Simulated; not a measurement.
A plane-wave DFT run (scalar-relativistic PAW potentials unless the input names others): input and command.

```yaml
crystal:
  lattice:
    - [7.28462e-05, -2.1664464546, -2.1664201817]
    - [-0.0001373656, 2.1669074191, -2.166883902]
    - [4.3329756735, -0.0002146321, 6.6782e-05]
  atoms:
    - { symbol: Ti, position: [0.4999891768, 0.5000097734, 0.499992063], spin: 1.0 }
    - { symbol: Ti, position: [1.0000042265, 0.9999931573, 6.0645e-06], spin: 1.0 }
    - { symbol: C, position: [0.5000123955, 0.4999998362, -2.5832e-06], spin: 1.0 }
    - { symbol: C, position: [-5.7988e-06, -2.7669e-06, 0.5000044556], spin: 1.0 }
basis:
  ecutwfc: 420
kpoints:
  mp_grid: { grid: [12, 12, 8] }
hamiltonian:
  xc: pbe
scf:
  occupations: { method: gaussian, width: 0.15 }
  n_extra_bands: 1
output:
  forces: true
  eigenvalues: true
  stress: true
magnetization:
  spin_polarized: true
```

```bash
dft run input.yaml --threads 2 --pin off --max-ram 5120MiB --backend cpu --events-out ev --progress --plain --runs-dir out
```

Abridged log:
```
Error: inconsistent input (scf.n_extra_bands): n_bands = 17 cannot host the net starting moment |Σ_I m_I| = 4.0000 μB: with N_el = 32 the majority spin channel must hold (N_el + |M|)/2 = 18.0000 electrons at no more than one per band — at least 18 bands (17 bands cap the reachable moment at 2·n_bands − N_el = 2.0000 μB); raise scf.n_extra_bands until at least 18 bands are solved (omitted, it auto-derives to 22) or lower the seeds (crystal.atoms[].spin / magnetization.per_species / magnetization.initial_magnetization)
```

Apart from outputs and the relaxation, which only the reference makes, the input differs from a reference run on usual settings in magnetization: not typed → {"spin_polarized": true} (ferro starting moments); scf.n_extra_bands: not typed → 1. The reference, at the same geometry, ended its own course with pressure -0.05 GPa, largest force 0.001 eV/Å, no gap on the mesh. The program refused this input.